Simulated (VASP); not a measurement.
# Cr (P6_3/mmc) in VASP: further runs

The runs below take Cr through single point, relaxation of cell and atoms, relaxation of shape and atoms at fixed volume, with PBE.

Program: VASP 6.6.1. These are calculated values, not measurements. Logs are shortened: lines on timing, memory, paths and dates and some standing lists are left out, and cuts for length are marked.

## Step 1: The crystal as given

It takes space group P6_3/mmc (No. 194, hexagonal). Conventional cell: a = 2.485 Å, b = 2.485 Å, c = 4.456 Å, α = 90.00°, β = 90.00°, γ = 120.00°. Around Cr (site symmetry -6m2) lie 12 Cr at 2.48 to 2.65 Å.

This isn't the form of Cr at room conditions, which is bcc.

## Step 2: Single point, PBE

Contents of INCAR:

```
SYSTEM = Cr
  PREC = Accurate
  ENCUT = 520
  EDIFF = 1E-6
  ISMEAR = 0
  SIGMA = 0.1
  LREAL = .FALSE.
  LASPH = .TRUE.
  NELM = 100
  ALGO = Fast
  ISIF = 2
  LWAVE = .FALSE.
  LCHARG = .TRUE.
  GGA = PE
  LELF = .TRUE.
  LVHAR = .TRUE.
  NBANDS = 19
```

Contents of KPOINTS:

```
regular mesh
0
G
  21 21 10
  0 0 0
```

Contents of POSCAR:

```
Cr
1.0
    2.4849820546      0.0000000000      0.0000000000
   -1.2424910273      2.1520575872      0.0000000000
    0.0000000000      0.0000000000      4.4557650231
Cr
2
Direct
    0.3333333333      0.6666666667      0.2500000000
    0.6666666667      0.3333333333      0.7500000000
```

Potentials or basis: VASP PAW PBE potentials, release 64 (Cr_pv).

Run with:

```sh
$ cat potpaw_PBE.64/Cr_pv/POTCAR > POTCAR
$ mpirun -np 1 vasp_std > vasp.out
```

OUTCAR:

```text
SYSTEM = Cr
   PREC = Accurate
   ENCUT = 520
   EDIFF = 1E-6
   ISMEAR = 0
   LREAL = .FALSE.
   LASPH = .TRUE.
   NELM = 100
   ISIF = 2
   GGA = PE

 ion  position               nearest neighbor table
   1  0.333  0.667  0.250-   2 2.65   2 2.65   2 2.65   2 2.65   2 2.65   2 2.65
   2  0.667  0.333  0.750-   1 2.65   1 2.65   1 2.65   1 2.65   1 2.65   1 2.65

  LATTYP: Found a hexagonal cell.
 ALAT       =     2.4849820546
 C/A-ratio  =     1.7930773443

  Lattice vectors:

 A1 = (   2.4849820546,   0.0000000000,   0.0000000000)
 A2 = (  -1.2424910273,   2.1520575872,   0.0000000000)
 A3 = (   0.0000000000,   0.0000000000,   4.4557650231)

Analysis of symmetry for initial positions (statically):
=====================================================================
 Subroutine PRICEL returns:
 Original cell was already a primitive cell.

 Routine SETGRP: Setting up the symmetry group for a
 hexagonal supercell.

 Subroutine GETGRP returns: Found 24 space group operations
 (whereof 12 operations were pure point group operations)
 out of a pool of 24 trial point group operations.

The static configuration has the point symmetry D_3d.
 The point group associated with its full space group is D_6h.

Analysis of symmetry for dynamics (positions and initial velocities):
=====================================================================
 Subroutine PRICEL returns:
 Original cell was already a primitive cell.

 Routine SETGRP: Setting up the symmetry group for a
 hexagonal supercell.

 Subroutine GETGRP returns: Found 24 space group operations
 (whereof 12 operations were pure point group operations)
 out of a pool of 24 trial point group operations.

The dynamic configuration has the point symmetry D_3d.
 The point group associated with its full space group is D_6h.

 Subroutine INISYM returns: Found 24 space group operations
 (whereof 12 operations are pure point group operations),
 and found     1 'primitive' translations

----------------------------------------------------------------------------------------

                                     Primitive cell

  volume of cell :      23.8286

  direct lattice vectors                    reciprocal lattice vectors
     2.484982055  0.000000000  0.000000000     0.402417393  0.232335790  0.000000000
    -1.242491027  2.152057587  0.000000000     0.000000000  0.464671580  0.000000000
     0.000000000  0.000000000  4.455765023     0.000000000  0.000000000  0.224428352

  length of vectors
     2.484982055  2.484982055  4.455765023     0.464671580  0.464671580  0.224428352

  position of ions in fractional coordinates (direct lattice)
     0.333333333  0.666666667  0.250000000
     0.666666667  0.333333333  0.750000000

  ion indices of the primitive-cell ions
   primitive index   ion index
                 1           1
                 2           2

----------------------------------------------------------------------------------------

 KPOINTS: regular mesh

Automatic generation of k-mesh.
 Grid dimensions read from file:
 generate k-points for:   21   21   10

 Generating k-lattice:

  Cartesian coordinates                     Fractional coordinates (reciprocal lattice)
     0.019162733  0.011063609  0.000000000     0.047619048 -0.000000000  0.000000000
     0.000000000  0.022127218  0.000000000     0.000000000  0.047619048  0.000000000
     0.000000000  0.000000000  0.022442835     0.000000000  0.000000000  0.100000000

  Length of vectors
     0.022127218  0.022127218  0.022442835

  Shift w.r.t. Gamma in fractional coordinates (k-lattice)
     0.000000000  0.000000000  0.000000000

 Subroutine IBZKPT returns following result:
 ===========================================

 Found    288 irreducible k-points:

 Following reciprocal coordinates:
            Coordinates               Weight
  0.000000  0.000000  0.000000      1.000000
  0.047619 -0.000000  0.000000      6.000000
  0.095238 -0.000000  0.000000      6.000000
  0.142857 -0.000000  0.000000      6.000000
  0.190476 -0.000000  0.000000      6.000000
  0.238095 -0.000000  0.000000      6.000000
[... 16 lines left out ...]
  0.142857  0.095238  0.000000     12.000000
  0.190476  0.095238  0.000000     12.000000
 [... further k-points ...]
   k-points           NKPTS =    288   k-points in BZ     NKDIM =    288   number of bands    NBANDS=     19
   number of dos      NEDOS =    301   number of ions     NIONS =      2
   total plane-waves  NPLWV =  11664
   dimension x,y,z NGX =    18 NGY =   18 NGZ =   36
   dimension x,y,z NGXF=    36 NGYF=   36 NGZF=   72
   ions per type =               2
   NGX,Y,Z   is equivalent  to a cutoff of  12.04, 12.04, 13.43 a.u.
   NGXF,Y,Z  is equivalent  to a cutoff of  24.08, 24.08, 26.86 a.u.
 SYSTEM =  Cr
   PREC   = accura    normal or accurate (medium, high low for compatibility)
   ISTART =      0    job   : 0-new  1-cont  2-samecut
   ICHARG =      2    charge: 1-file 2-atom 10-const
   ISPIN  =      1    spin polarized calculation?
   LNONCOLLINEAR =      F non collinear calculations
   LSORBIT =      F    spin-orbit coupling
   LASPH  =      T    aspherical Exc in radial PAW
   ENCUT  =  520.0 eV  38.22 Ry    6.18 a.u.   4.62  4.62  8.28*2*pi/ulx,y,z
   NELM   =    100;   NELMIN=  2; NELMDL= -5     # of ELM steps
   EDIFF  = 0.1E-05   stopping-criterion for ELM
[... 8 lines left out ...]
   TEBEG  =    0.0;   TEEND  =   0.0 temperature during run
   PSTRESS=    0.0 pullay stress
   NELECT =      24.0000    total number of electrons
   NUPDOWN=      -1.0000    fix difference up-down
   EMIN   =  10.00;   EMAX   =-10.00  energy-range for DOS
   EFERMI =   0.00;   METHOD = LEGACY
   ISMEAR =     0;   SIGMA  =   0.10  broadening in eV -4-tet -1-fermi 0-gaus
   EFERMI_NEDOS =   21; number of points for ismear=-14 and -15
   IALGO  =     68    algorithm
   IMIX   =      4    mixing-type and parameters
     AMIX     =   0.40;   BMIX     =  1.00
     AMIX_MAG =   1.60;   BMIX_MAG =  1.00
  volume/ion in A,a.u.               =      11.91        80.40
  Fermi-wavevector in a.u.,A,eV,Ry     =   1.641013  3.101065 36.639465  2.692925
  Thomas-Fermi vector in A             =   2.731555
   LORBIT       =      0    0 simple, 1 ext, 2 COOP (PROOUT), +10 PAW based schemes
   GGA     = PE    functional components
   LHFCALC =     F    Hartree Fock is set to
   AEXX    =    0.0000 exact exchange contribution
   IVDW    =     0    specifies the selected vdW correction
   LEPSILON=     F    determine dielectric tensor
   LRPA    =     F    only Hartree local field effects (RPA)
 non-spin polarized calculation
 RMM-DIIS sequential band-by-band and
 Gauss-broadening in eV      SIGMA  =   0.10
  energy-cutoff  :      520.00
  volume of cell :       23.83
 maximum number of plane-waves:       665
   NGX =  9   NGY =  9   NGZ = 17

 number of electron      23.9999997 magnetization

 Free energy of the ion-electron system (eV)
  ---------------------------------------------------
  ext. energy  EPLUGINS =         0.00000000
  ---------------------------------------------------
  free energy    TOTEN  =       -18.23245844 eV

  energy without entropy =      -18.21736776  energy(sigma->0) =      -18.22491310

 E-fermi :  10.3825     XC(G=0): -13.4715

 val. band max:       10.3824240774   @ k =   0.0952   0.0476   0.2000
 cond. band min:      10.3876520640   @ k =   0.4286   0.0000   0.3000
 fundamental gap:      0.0052279867
 Fermi energy:        10.3824723908

 k-point     1 :       0.0000    0.0000    0.0000
  band No.  band energies     occupation
      1     -32.8797      2.00000
      2     -32.2202      2.00000
      3     -32.0518      2.00000
      4     -32.0518      2.00000
      5     -31.9893      2.00000
      6     -31.9893      2.00000
[... 11 lines left out ...]
     18      12.5552      0.00000
     19      18.4321      0.00000

 k-point     2 :       0.0476   -0.0000    0.0000
  band No.  band energies     occupation
      1     -32.8734      2.00000
      2     -32.2207      2.00000
      3     -32.0709      2.00000
      4     -32.0570      2.00000
      5     -32.0088      2.00000
      6     -31.9928      2.00000
[... 11 lines left out ...]
     18      12.8214      0.00000
     19      18.4293      0.00000

 k-point     3 :       0.0952   -0.0000    0.0000
  band No.  band energies     occupation
      1     -32.8552      2.00000
      2     -32.2224      2.00000
      3     -32.1264      2.00000
      4     -32.0719      2.00000
      5     -32.0651      2.00000
      6     -32.0031      2.00000
[... 11 lines left out ...]
     18      13.4451      0.00000
     19      18.4302      0.00000

 k-point     4 :       0.1429   -0.0000    0.0000
  band No.  band energies     occupation
      1     -32.8259      2.00000
      2     -32.2256      2.00000
      3     -32.2134      2.00000
      4     -32.1522      2.00000
      5     -32.0949      2.00000
      6     -32.0194      2.00000
[... 11 lines left out ...]
     18      14.2368      0.00000
     19      18.4369      0.00000

 k-point     5 :       0.1905   -0.0000    0.0000
  band No.  band energies     occupation
      1     -32.7873      2.00000
      2     -32.3241      2.00000
      3     -32.2612      2.00000
      4     -32.2310      2.00000
      5     -32.1237      2.00000
      6     -32.0405      2.00000
[... 11 lines left out ...]
     18      15.1196      0.00000
     19      18.4585      0.00000

 k-point     6 :       0.2381   -0.0000    0.0000
  band No.  band energies     occupation
      1     -32.7416      2.00000
      2     -32.4485      2.00000
      3     -32.3816      2.00000
      4     -32.2392      2.00000
      5     -32.1556      2.00000
      6     -32.0646      2.00000
[... 11 lines left out ...]
     18      16.0603      0.00000
     19      18.5035      0.00000

 k-point     7 :       0.2857   -0.0000    0.0000
  band No.  band energies     occupation
      1     -32.6915      2.00000
      2     -32.5753      2.00000
      3     -32.5025      2.00000
      4     -32.2508      2.00000
      5     -32.1879      2.00000
      6     -32.0895      2.00000
[... 11 lines left out ...]
     18      17.0391      0.00000
     19      18.5646      0.00000

 k-point     8 :       0.3333    0.0000    0.0000
  band No.  band energies     occupation
      1     -32.6931      2.00000
      2     -32.6403      2.00000
      3     -32.6135      2.00000
      4     -32.2661      2.00000
      5     -32.2176      2.00000
      6     -32.1128      2.00000
[... 256 lines left out ...]
 k-point    20 :       0.4286    0.0476    0.0000
  band No.  band energies     occupation
      1     -32.8792      2.00000
      2     -32.7874      2.00000
      3     -32.5341      2.00000
      4     -32.3115      2.00000
      5     -32.2772      2.00000
      6     -32.1636      2.00000
[... 11 lines left out ...]
     18      17.1113      0.00000
     19      20.4379      0.00000

 k-point    21 :       0.4762    0.0476    0.0000
  band No.  band energies     occupation
      1     -32.8974      2.00000
      2     -32.8042      2.00000
      3     -32.5212      2.00000
      4     -32.3186      2.00000
      5     -32.2822      2.00000
      6     -32.1675      2.00000
[... 11 lines left out ...]
     18      16.5434      0.00000
     19      20.8307      0.00000

 k-point    22 :       0.0952    0.0952    0.0000
  band No.  band energies     occupation
      1     -32.8090      2.00000
      2     -32.2493      2.00000
      3     -32.2278      2.00000
      4     -32.2119      2.00000
      5     -32.1002      2.00000
      6     -32.0388      2.00000
[... 11 lines left out ...]
     18      14.6538      0.00000
     19      18.4511      0.00000

 k-point    23 :       0.1429    0.0952    0.0000
  band No.  band energies     occupation
      1     -32.7714      2.00000
      2     -32.3459      2.00000
      3     -32.3120      2.00000
      4     -32.2335      2.00000
      5     -32.1330      2.00000
      6     -32.0663      2.00000
[... 11 lines left out ...]
     18      15.4818      0.00000
     19      18.4926      0.00000

 k-point    24 :       0.1905    0.0952    0.0000
  band No.  band energies     occupation
      1     -32.7269      2.00000
      2     -32.4592      2.00000
      3     -32.4171      2.00000
      4     -32.2422      2.00000
      5     -32.1720      2.00000
      6     -32.0960      2.00000
[... 11 lines left out ...]
     18      16.3899      0.00000
     19      18.5738      0.00000

 [... further k-points ...]
[... 5 lines left out ...]
  --------------------------------------------------------------------------------------
  -------------------------------------------------------------------------------------
  Total       -0.0570958     -0.0570958     -0.0831755     -0.0000000     -0.0000000     -0.0000000
  in kB       -3.8389778     -3.8389778     -5.5925081     -0.0000000     -0.0000000     -0.0000000
  external PRESSURE =      -4.4234879 kB  Pullay stress =       0.0000000 kB

 VOLUME and BASIS-vectors are now :
 -----------------------------------------------------------------------------
  energy-cutoff  :      520.00
  volume of cell :       23.83
      direct lattice vectors                 reciprocal lattice vectors
     2.484982055  0.000000000  0.000000000     0.402417393  0.232335790  0.000000000
    -1.242491027  2.152057587  0.000000000     0.000000000  0.464671580  0.000000000
     0.000000000  0.000000000  4.455765023     0.000000000  0.000000000  0.224428352

 POSITION                                       TOTAL-FORCE (eV/Angst)
 -----------------------------------------------------------------------------------
     -0.00000      1.43471      1.11394         0.000000      0.000000      0.000000
      1.24249      0.71735      3.34182        -0.000000      0.000000      0.000000
 -----------------------------------------------------------------------------------
    total drift:                               -0.000000      0.000000     -0.000000

  FREE ENERGIE OF THE ION-ELECTRON SYSTEM (eV)
  ---------------------------------------------------
  free  energy   TOTEN  =       -18.2324584427 eV

  energy  without entropy=      -18.2173677556  energy(sigma->0) =      -18.22491310
```

Run time: 55 s. Hardware: 1 thread of Intel Xeon 6975P-C (Granite Rapids), shared host; peak memory 0.21 GiB.

What came out:

- Free energy: -18.2325 eV
- Pressure: -0.4 GPa
- Band gap on the k mesh: none (metal or under the smearing width)

Levels at points of the mesh, in eV from the Fermi level:
```tsv
k point	band 9	band 10	band 11	band 12	band 13	band 14	band 15	band 16
(0.00, 0.00, 0.00)	-1.23	-0.35	-0.35	-0.28	-0.03	-0.03	1.07	1.07
(0.00, 0.00, 0.50)	-1.62	-1.62	-0.33	-0.33	-0.33	-0.33	1.78	1.78
```

Caveat: the run has no spin polarisation. Spin polarisation is off, so any magnetic state and its effect on volume and gap are missing.

[end of part 1 of 2]
